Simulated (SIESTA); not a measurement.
CuWO4:

```
W Cu O
1.0
     4.69640    0.00000    0.00000
     0.20748    4.86918    0.00000
     0.73154    0.13478    5.78104
W Cu O
2 2 8
Cartesian
  5.2777 1.4113 4.7722
  0.3577 3.5926 1.0088
  2.6622 1.1956 1.9534
  2.9732 3.8083 3.8276
  1.0932 0.2623 0.5573
  4.5422 4.7417 5.2237
  1.7404 0.5483 3.5501
  3.8950 4.4557 2.2309
  3.8228 2.1220 0.7116
  1.8127 2.8819 5.0694
  4.0892 2.1178 3.7253
  1.5463 2.8862 2.0557
```

Base run:

* Program: SIESTA 5.4.2
* Functional: PBE
* Potentials or basis: PseudoDojo 0.4 standard (PBE files)
* Basis: DZP (energy shift 0.003 Ry; two zetas on semicore shells)
* Grid cutoff: 800 Ry
* Energy shift: 0.003 Ry
* k mesh: 6 × 6 × 5
* Occupations: fermi-dirac, width 0.05 eV
* Spin: no spin polarisation

Its results: band gap on the k mesh none (metal or under the smearing width); pressure 14.0 GPa; largest force 3.237 eV/Å.

The run is repeated on the same cell with these changes: functional from PBE to PBEsol; potentials or basis from PseudoDojo 0.4 standard (PBE files) to PseudoDojo 0.4 standard (PBEsol files). What comes out?

Band gap on the k mesh none (metal or under the smearing width); pressure 6.6 GPa; largest force 3.165 eV/Å.

Caveats: short orbitals over semicore shells can move pressures by several GPa; the basis of atomic orbitals isn't converged, which shifts pressures, moduli and gaps; the run has no spin polarisation; semilocal functionals often make such compounds metallic where correlation or magnetic order opens a gap, which also shifts bond lengths; forces of over 1 eV/Å show positions far from the minimum, so gaps and moduli don't describe the material at rest; spin-orbit coupling is left out, which moves the levels of the heavy elements (some runs).

Wall-clock times with 12 atoms in the input: PBE single point, 3.5 min on one thread of Arm Neoverse V2; PBEsol band structure, 4.6 min on one thread of Arm Neoverse V1. Launch command of the longer: `siesta CuWO4.fdf > CuWO4.out 2>&1`. Each time covers all that its run computed. The hosts were shared with other jobs, which can slow a run.
